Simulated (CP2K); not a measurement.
TiAu under changes of volume

One of the cells (17.228 Å³/atom); the others are scaled copies at fixed shape and fractional positions:

```
Au Ti
1.0
     3.25400    0.00000    0.00000
     0.00000    3.25400    0.00000
     0.00000    0.00000    3.25400
Au Ti
1 1
Direct
  0.00000 0.00000 0.00000
  0.50000 0.50000 0.50000
```

Measurements of this composition are mostly on another form, of space group No. 51.

* Program: CP2K 2026.2
* Functional: PBEsol
* Potentials or basis: POTENTIAL_UZH Au GTH-PBE-q11, Ti GTH-PBE-q12; TZVP-MOLOPT-PBE-GTH basis
* Density cutoff: 6803 eV
* k mesh: 8 × 8 × 8
* Occupations: fermi-dirac, width 0.05 eV
* Spin: no spin polarisation

| volume (Å³/atom) | energy over the lowest point (meV/atom) | pressure (GPa) |
| --- | --- | --- |
| 16.194 | 18.29 | 8.2 |
| 16.538 | 5.21 | 4.3 |
| 16.883 | 0.00 | 0.8 |
| 17.228 | 1.80 | -2.3 |
| 17.572 | 9.83 | -5.0 |
| 17.917 | ? | ? |
| 18.261 | 41.91 | -9.6 |

Problem. What does the run at 17.917 Å³/atom give?

Solution. Energy over the lowest point 23.41 meV/atom; pressure -7.4 GPa.

Worked out: A Birch-Murnaghan fit of order 3 (a polynomial in V^(-2/3)) to the other rows has its minimum at 16.96 Å³/atom with B0 = V·E''(V) = 156 GPa and B' = 4.8. It gives 23.43 meV/atom at 17.917 Å³/atom, against the run's 23.41, and -dE/dV = -7.5 GPa, against -7.4.

Energies are extrapolated to zero smearing.

Caveats: with these potentials and basis sets, volumes of gold and of layered tellurides can stand 1.5 % and more from those of plane-wave programs; the potentials were made for another functional, which shifts forces and pressure; the basis of atomic orbitals isn't converged, which shifts pressures, moduli and gaps.

Time and hardware: 7 timed runs behind this (PBEsol single point; inputs of 2 atoms) took 63 to 91 s of wall time each (median 88 s), on one thread of Arm Neoverse V2. Launch command: `OMP_NUM_THREADS=1 cp2k.psmp -i tiau_eos.inp -o tiau_eos.out`. The hosts were shared with other jobs.
